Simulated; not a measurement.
Convergence test, In₂Se₃

Level of theory: DFT r2SCAN, scalar-relativistic, plane waves, PAW.

```cif
data_structure
_symmetry_space_group_name_H-M 'P 1'
_symmetry_Int_Tables_number 1
_cell_length_a 3.9929
_cell_length_b 4.0509
_cell_length_c 9.9679
_cell_angle_alpha 91.036
_cell_angle_beta 89.952
_cell_angle_gamma 59.387
_cell_volume 138.73
loop_
_atom_site_label
_atom_site_type_symbol
_atom_site_fract_x
_atom_site_fract_y
_atom_site_fract_z
_atom_site_occupancy
In1 In 0.35543 0.33185 0.81471 1
In2 In 0.65069 0.69514 0.17993 1
Se1 Se 0.00541 0.01023 0.00361 1
Se2 Se 0.32110 0.34796 0.33082 1
Se3 Se 0.67969 0.66794 0.67457 1
```

* Γ-centred k-mesh: 8×8×4
* occupation rule: Gaussian smearing, 0.02 eV
* spin treatment: unpolarised
* valence charge of the PAW sets: In 13, Se 16

The atoms stay fixed while the plane-wave cutoff is varied. ΔE is the energy extrapolated to zero smearing, less that of the reference run (600 eV). The cell was strained and its atoms displaced at random, so that forces don't vanish. Pressure is positive in compression and holds a correction for the finite cutoff (Pulay stress).

Times are rough; the reference took 87 s on 1 thread of Intel(R) Xeon(R) 6975P-C (Granite Rapids), with other jobs on the host, peak memory 1.4 GiB.

```
cutoff (eV)  ΔE (meV/atom) P (GPa) largest change of a force component (eV/Å) plane waves at Γ  wall time (s)
        200           5253    -2.03                                       0.319               895             22
        250            659    -2.41                                       0.037              1235             29
        300              ?        ?                                           ?                 ?              ?
        350              ?        ?                                           ?                 ?              ?
        500           0.27    -2.57                                       0.000              3551             70
        600           0.00    -2.57                                       0.000              4589             87
```

**Question.** Fill in the withheld rows.

**Answer.** The withheld rows:

```
cutoff (eV)  ΔE (meV/atom) P (GPa) largest change of a force component (eV/Å) plane waves at Γ  wall time (s)
        300           50.7    -2.54                                       0.005              1637             32
        350           3.70    -2.56                                       0.003              2053             45
```